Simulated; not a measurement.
This input for LaThN2 was spoiled on purpose:

```yaml
crystal:
  lattice:
    - [1.823241098191, 1.052648738822, 5.955299982003]
    - [-1.823241098191, 1.052648738822, 5.955299982003]
    - [0.0, -2.105297477693, 5.955299981994]
  atoms:
    - { symbol: La, position: [0.0, 0.0, 0.0] }
    - { symbol: "N", position: [0.7578690959, 0.7578690959, 0.7578690959] }
    - { symbol: "N", position: [0.2421309041, 0.2421309041, 0.2421309041] }
    - { symbol: Th, position: [0.5, 0.5, 0.5] }
basis:
  ecutwfc: 420
  ecutrho_ratio: 4
kpoints:
  mp_grid: { grid: [10, 10, 10] }
hamiltonian:
  xc: lda
scf:
  occupations: { method: gaussian, width: 0.05 }
  max_iter: 60
output:
  forces: true
  stress: true
accuracy: [1, 2]
```

Launched as:
```sh
dft run input.yaml --threads 4 --pin off --max-ram 4096MiB --backend cpu --events-out ev --progress --plain --runs-dir out
```

What is wrong with it?

A value of the wrong type. Against the sound input: accuracy: [1, 2] (the cap on iterations is only a precaution).

What the program printed:

```
Error: YAML parse error: error: line 24 column 11: expected string scalar
  --> <input>:24:11
   |
```

The input was refused before any iteration. It ran for 0.02 s on 4 threads of Arm Neoverse N1, with other jobs on the host, peak memory 0.06 GiB. The run before the change (LDA, 420 eV, 10×10×10 mesh) gave:

```tsv
run	P (GPa)	gap on the mesh (eV)	cell moment (μB)	largest force component (eV/Å)
sound	0.0	metal	–	0.000
```

The chain of runs began from a structure of the Materials Project database, expanded in volume; all values here are this work's own. Such entries can be computed or ordered models and not known phases.

Of that run: The cell is a metal with an odd number of electrons, and spin polarisation wasn't tried.
